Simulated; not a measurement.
## BW2: band structure with PBEsol

Crystal: BW2.

```
W B
1.0
    -2.78400    2.78400    2.37200
     2.78400   -2.78400    2.37200
     2.78400    2.78400   -2.37200
W B
4 2
Cartesian
  0.9421 1.8419 2.3720
  1.8419 -0.9421 2.3720
  1.8419 0.9421 0.0000
  0.9421 3.7261 0.0000
  0.0000 0.0000 3.5580
  0.0000 0.0000 1.1860
```

| Property | Result |
| --- | --- |
| Program | unnamed code |
| Task | band structure |
| Functional | PBEsol |
| Potentials or basis | built-in PAW |
| Cutoff | 420 eV (not typed: the program's choice for these potentials) |
| k mesh | 7 × 7 × 7 |
| Occupations | fermi-dirac, width 0.05 eV |
| Spin | spin-orbit coupling, no magnetisation |
| Path | [["G", "X", "M", "G", "Z", "P", "N", "Z1", "M"], ["X", "P"]] |
| Points for each segment of the path | 14 |

```json
{"Pressure": "-3.5 GPa", "Largest force": "0.135 eV/Å", "Band gap on the k mesh": "none (metal or under the smearing width)"}
```

Forces on the atoms (eV/Å):
```
W    0.095 -0.095  0.000
W   -0.095 -0.095  0.000
W   -0.095  0.095  0.000
W    0.095  0.095  0.000
B    0.000  0.000  0.000
B    0.000  0.000  0.000
```

Stress tensor (GPa, compression positive):
```
-3.74  0.00  0.00
 0.00 -3.74  0.00
 0.00  0.00 -2.95
```

Levels at the corners of the path, in eV from the Fermi level:
```csv
point,band 59,band 60,band 61,band 62,band 63,band 64,band 65,band 66
Γ,-1.19,-1.19,0.06,0.06,0.66,0.66,0.99,0.99
X,-0.86,-0.86,-0.27,-0.27,0.23,0.23,0.68,0.68
M,-1.89,-1.89,-1.00,-1.00,-0.04,-0.04,0.04,0.04
Γ,-1.19,-1.19,0.06,0.06,0.66,0.66,0.99,0.99
Z,-1.31,-1.31,-0.95,-0.95,-0.48,-0.48,-0.20,-0.20
P,-2.11,-2.11,0.11,0.11,0.11,0.11,1.50,1.50
N,-1.77,-1.77,0.29,0.29,0.29,0.29,1.91,1.91
Z1,-1.31,-1.31,-0.95,-0.95,-0.48,-0.48,-0.20,-0.20
M,-1.89,-1.89,-1.00,-1.00,-0.04,-0.04,0.04,0.04
X,-0.86,-0.86,-0.27,-0.27,0.23,0.23,0.68,0.68
P,-2.11,-2.11,0.11,0.11,0.11,0.11,1.50,1.50
```

Run time: 97 s on 2 threads of Arm Neoverse V2, with other jobs on the host, peak memory 0.93 GiB.

Caveat: the PAW data sets come from PBE, with cores solved anew for the run's functional, which leaves a small shift of forces and pressure.
